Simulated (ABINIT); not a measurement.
Runs of ABINIT 10.8.3 (patched build) on HfTe2. The structure is trigonal, space group P-3m1 (No. 164). Conventional cell: a = 3.992 Å, b = 3.992 Å, c = 7.032 Å, α = 90.00°, β = 90.00°, γ = 120.00°. Hf (site symmetry -3m) is surrounded by 6 Te at 2.89 Å. Around Te (site symmetry 3m) lie 3 Hf at 2.89 Å. The cell is a database's computed one.

```csv
task,level,k mesh,cutoff (eV),fine-grid cutoff,mesh quality,gap on the mesh (eV),pressure (GPa),largest force (eV/Å)
band structure,PBE,8 × 8 × 4,517,1034.03 eV,not flagged,none,0.6,(b)
band structure,BLYP,8 × 8 × 4,517,1034.03 eV,not flagged,none,3.9,0.37
single point,PBEsol,3 × 3 × 2,517,1034.03 eV,coarse,none,-1.7,0.03
single point,r2SCAN,3 × 3 × 2,626,1224.51 eV,coarse,-,1.5,(a)
```

Alike in all rows: potentials or basis JTH PAW PBE v2.0; no spin polarisation; cell as given; smearing fermi-dirac 0.05 eV.

Fill in the values left out.

(a) 0.06; (b) 0.21.

Caveats: some runs use coarse meshes; this functional lacks dispersion, which binds the layers, so the pressure and a relaxed spacing across them are unreliable (some runs); the PAW data sets were made with another functional, which shifts forces and pressure a little (some runs); spin-orbit coupling is left out, which moves the levels of the heavy elements (some runs).

A k mesh can miss the band edges, and the runs leave out spin-orbit coupling on Hf, Te.

A gap of «none» marks a metal or a gap under the smearing width.

Wall times with 3 atoms in the input: PBEsol single point, 22 s; r2SCAN single point, 60 s; PBE band structure, 1.9 min; BLYP band structure, 2.2 min. They ran on one thread of Arm Neoverse V1. Launch command: `abinit run.abi > log 2>&1`. Each time covers all that its run computed. The hosts were shared, so the times are rough.
